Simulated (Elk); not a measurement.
# Cu L3-edge absorption of CuI

```
Cu I
1.0
     0.00000    3.03150    3.03150
     3.03150    0.00000    3.03150
     3.03150    3.03150    0.00000
Cu I
1 1
Cartesian
  4.5473 4.5473 4.5473
  0.0000 0.0000 0.0000
```

Atom numbers follow the list: Cu1, I2.

The cell is COD entry 9004456, as deposited and not checked against the literature; nothing was relaxed. It differs from other determinations.

Theory: DFT, PBE, all-electron APW+lo, Dirac cores, scalar-relativistic bands with second-variational spin-orbit coupling in Elk 11.2.3 with local patches.

Numerical set-up: a Γ-centred 9×9×9 k mesh, Fermi–Dirac smearing of 0.272 eV, R·Kmax = 8 on the mean sphere radius, lmax = 10, no spin polarisation; no run of a second program bears this one out, and levels, gaps and moments can depend on Elk's basis and start; Elk's second-variational spin–orbit coupling lacks p1/2 local orbitals, so p splittings of heavy atoms come out low, by 10 to 20 %.

The Cu 2p shell is put among the bands by a local orbital, and Im ε is summed over dipole transitions between independent particles: no core hole and no many-body shifts, Lorentzian width 0.27 eV, then smoothed by a Gaussian of σ = 0.45 eV. The mean is that of the xx, yy and zz components. Energies count from the threshold (the core level to the lowest empty state), 908 eV on the Kohn–Sham scale; measured edges lie higher. Transitions from the deeper spin–orbit partner start 20.2 eV higher and lie outside the range shown. Heights depend on the basis. Peak positions grow less certain, by 1 to 2 eV, past some 12 eV over an onset, and fine ripples come from the finite k mesh.

Intensity scaled to 100 at the maximum of the mean:

| E − threshold (eV) | mean |
| --- | --- |
| -1.5 | 5 |
| -0.3 | 6 |
| 0.9 | 26 |
| 2.1 | 97 |
| 3.3 | 84 |
| 4.5 | 85 |
| 5.7 | 75 |
| 6.9 | 84 |
| 8.1 | 87 |
| 9.3 | 83 |
| 10.5 | 78 |
| 11.7 | 87 |
| 12.8 | 69 |
| 14.0 | 92 |
| 15.2 | 81 |
| 16.4 | 78 |
| 17.6 | 85 |

(1) List the distinct peaks of the mean spectrum (prominence of 5 units or more within this range), on the full energy grid.

## Answers

(1) 2.3 eV (100), 7.7 eV (88), 11.7 eV (87), 14.4 eV (96).

Cost: the Elk run behind this (2 atoms in its input) took 5.2 min on one thread (processor not recorded).
